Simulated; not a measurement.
## MnRh: energy less free atoms and pressure against volume per atom

All results are calculated. Periodic Kohn-Sham DFT of a crystal at fixed atoms; pressure and stress are positive in compression; the energy is the free energy less that of spherical unpolarised free atoms; site moments are those in the method's own spheres, positive along +z.

Cell of the first row (space group Pm-3m, No. 221):
```
cell vectors (Å)
   2.9824     0.0000     0.0000
   0.0000     2.9824     0.0000
   0.0000     0.0000     2.9824
atoms (fractions of the cell vectors)
Mn  0.00000  0.00000  0.00000
Rh  0.50000  0.50000  0.50000
```

Settings of every row: method all-electron LAPW; functional PBE; relativity scalar; k mesh 11x11x11; filling fermi-dirac; smearing width 0.03 eV; basis error target 0.25 meV/atom; nucleus gaussian.

Atom:
```csv
element,start moment (bohr magneton)
Mn,4
Rh,0
```

Limits: with one magnetic atom in the cell only parallel moments are possible.

```csv
row,volume per atom (Å³),energy less free atoms (eV/atom),pressure (GPa),cell moment (bohr magneton)
1,13.264,-8.4779,10.391,4.04
2,13.68,?,?,?
3,14.103,-8.4974,-2.192,4.056
4,14.526,-8.4851,-7.007,4.066
5,14.949,-8.4613,-10.87,4.098
```

Question: what energy less free atoms and pressure should row 2 give?

Worked fit of energy less free atoms. Take u = (V_r/V)^(2/3) − 1 with V_r = 14.314 Å³ an atom, which is twice the finite (Eulerian) strain; such expansions in the strain, on which the Birch-Murnaghan equation of state is built, carry the rest volume and the bulk modulus. The shown rows have u = 0.0521, 0.00995, -0.00975, -0.02852. Least squares give energy less free atoms = −8.49289 − 0.6154 × u + 17.329 × u² eV/atom; a straight line predicts inner rows, each left out in turn, worse (root mean square 0.017 against 0.00029 eV/atom). The rows lie off it by 0.0000, -0.0001, 0.0001, -0.0001. Its lowest point lies at u = 0.0178, or V = 13.94 Å³ an atom, and the curvature there gives the bulk modulus at fixed shape and fractions, B = (4/9)(1 + u)² E″(u)/V = 183 GPa. The withheld row has u = 0.03066, so the fit gives −8.49289 − 0.6154 × (0.03066) + 17.329 × (0.03066)² = -8.4955 eV/atom.

The calculation gave -8.4958 eV/atom. The fit lies 0.0003 eV/atom (0.83 % of the column's range) above it; its largest miss of a shown row is 0.0001 eV/atom.

Worked fit of pressure. Take u = (V_r/V)^(2/3) − 1 with V_r = 14.314 Å³ an atom, which is twice the finite (Eulerian) strain; such expansions in the strain, on which the Birch-Murnaghan equation of state is built, carry the rest volume and the bulk modulus. The shown rows have u = 0.0521, 0.00995, -0.00975, -0.02852. Least squares give pressure = −4.7092 + 242.339 × u + 912.42 × u² GPa; a straight line predicts inner rows, each left out in turn, worse (root mean square 0.9 against 0.044 GPa). The rows lie off it by -0.002, 0.016, -0.022, 0.009 (root mean square 0.014 GPa). The pressure vanishes at u = 0.0182, or V = 13.93 Å³ an atom, and there the bulk modulus at fixed shape and fractions is B = −V dP/dV = (2/3)(1 + u) dP/du = 187 GPa. The withheld row has u = 0.03066, so the fit gives −4.7092 + 242.339 × (0.03066) + 912.42 × (0.03066)² = 3.579 GPa.

The calculation gave 3.574 GPa. The fit lies 0.005 GPa (0.024 % of the column's range) above it; its largest miss of a shown row is 0.022 GPa.

The other values of row 2: cell moment 4.048 bohr magneton.

Time and hardware: 5 timed runs behind this (inputs of 2 atoms) needed 33 to 42 s of wall time each (median 39 s), on one thread (processor not recorded). The program was a development build.
